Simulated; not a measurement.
A plane-wave DFT run (scalar-relativistic PAW potentials unless the input names others): input and command.

```yaml
crystal:
  lattice:
    - [4.0583734772, 0.0, 0.0]
    - [0.0, 5.7394068126, 0.0]
    - [0.0, 0.0, 25.0875602158]
  atoms:
    - { symbol: Sn, position: [0.5, 0.0, 0.3388133372] }
    - { symbol: S, position: [0.5, 0.5, 0.3388133372] }
    - { symbol: Sn, position: [0.0, 0.5, 0.4196975174] }
    - { symbol: S, position: [0.0, 0.0, 0.4196975174] }
    - { symbol: Sn, position: [0.5, 0.0, 0.5119967379] }
    - { symbol: S, position: [0.5, 0.5, 0.5190436531] }
    - { symbol: Sn, position: [0.0, 0.5, 0.5876712194] }
    - { symbol: S, position: [0.0, 0.0, 0.580296168] }
    - { symbol: Cl, position: [0.1666666667, 0.6666666667, 0.6736394588], spin: 1.0 }
basis:
  ecutwfc: 420
kpoints:
  mp_grid: { grid: [7, 5, 1] }
hamiltonian:
  xc: pbesol
scf:
  occupations: { method: gaussian, width: 0.05 }
  max_iter: 100
output:
  forces: true
  eigenvalues: true
magnetization:
  spin_polarized: true
efield:
  axis: 3
  dipole_correction: true
  ramp_width: 0.04
accuracy: [1, 2]
```

```bash
dft run input.yaml --threads 4 --pin off --max-ram 10240MiB --backend cpu --events-out ev --progress --plain --runs-dir out
```

Task: Will this input run?

Result: The program refuses it, because of a value of the wrong type (accuracy: not typed → [1, 2]). Without that key it is accepted.

Abridged log:
```
Error: YAML parse error: error: line 34 column 11: expected string scalar
  --> <input>:34:11
   |
32 |   dipole_correction: true
33 |   ramp_width: 0.04
34 | accuracy: [1, 2]
   |           ^ expected string scalar
```